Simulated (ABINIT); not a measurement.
HgS: single point with LDA

HgS:

```
CELL_PARAMETERS angstrom
0.00000 2.92585 2.92585
2.92585 0.00000 2.92585
2.92585 2.92585 0.00000
ATOMIC_POSITIONS crystal
Hg 0.00000 0.00000 0.00000
S 0.75000 0.75000 0.75000
```

Measurements of this composition are mostly on another form, of space group No. 152.

* Program: ABINIT 10.8.3 (patched build)
* Task: single point
* Functional: LDA
* Potentials or basis: JTH PAW LDA v2.0
* Cutoff: 544 eV
* k mesh: 10 × 10 × 10
* Occupations: fermi-dirac, width 0.05 eV
* Spin: no spin polarisation
* Fine-grid cutoff: 1088.46 eV

- Pressure: -1.2 GPa
- Band gap on the k mesh: none (metal or under the smearing width)
- Valence electrons inside the program's atomic spheres: Hg 9.98; S 3.52

Levels at points of the mesh, in eV from the Fermi level:
```
           k point  band 7  band 8  band 9  band 10  band 11  band 12
(0.00, 0.00, 0.00)   -0.76   -0.08   -0.08    -0.08     5.76     5.76
(0.50, 0.00, 0.00)   -5.72   -1.08   -1.08     1.32     6.51     6.51
(0.50, 0.50, 0.00)   -5.04   -2.46   -2.46     3.00     3.11     8.17
```

Wall time 110 s on 1 thread of Arm Neoverse V1 (shared host), peak memory 0.12 GiB.

The run has no spin-orbit coupling, so splittings on Hg are missing.
